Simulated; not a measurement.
The system is CuO.

```
Cu O
1.0
     0.18960   -2.17229   -2.04314
    -2.01972    0.10630   -1.95984
     2.38320    2.28584   -4.38944
Cu O
2 2
Direct
  0.45623 0.53069 0.48541
  0.97428 0.98587 0.02436
  0.80166 0.74472 0.73928
  0.26782 0.23873 0.25095
```

The cell comes from a database or a generator and needn't be the stable form of this composition.

The cell isn't the ideal one: all atoms moved at random, sigma 0.1 Å a component, cell strained at random, sigma 0.1.

Base run:

| Item | Value |
| --- | --- |
| Program | unnamed code |
| Functional | r2SCAN |
| Potentials or basis | built-in PAW |
| Cutoff | 500 eV (not typed: the program's choice for these potentials) |
| k mesh | 10 × 10 × 5 |
| Occupations | fermi-dirac, width 0.05 eV |
| Spin | no spin polarisation |

Its results: band gap on the k mesh none (metal or under the smearing width); pressure -10.8 GPa; largest force 1.654 eV/Å.

Q: The run is repeated on the same cell with these changes: hubbard terms from none to Cu d U = 3 eV; hubbard projectors from none to ortho-atomic (the default). What comes out?

A: Band gap on the k mesh none (metal or under the smearing width); pressure -9.4 GPa; largest force 1.632 eV/Å.

Caveats: the run has no spin polarisation; the PAW data sets come from PBE, with cores solved anew for the run's functional, which leaves a small shift of forces and pressure; forces of over 1 eV/Å show positions far from the minimum, so gaps and moduli don't describe the material at rest; semilocal functionals often make such compounds metallic where correlation or magnetic order opens a gap, which also shifts bond lengths (some runs); U without spin polarisation on a metal has little footing (some runs).

Wall times with 4 atoms in the input: r2SCAN band structure, 56 s; r2SCAN+U band structure, 64 s. They ran on 2 threads of Arm Neoverse V1. Launch command: `dft run input.yaml --threads 2 --pin off --max-ram 5632MiB --backend cpu --events-out ev --progress --plain --runs-dir out`. Each time covers all that its run computed. The hosts were shared with other jobs. The program was a development build.
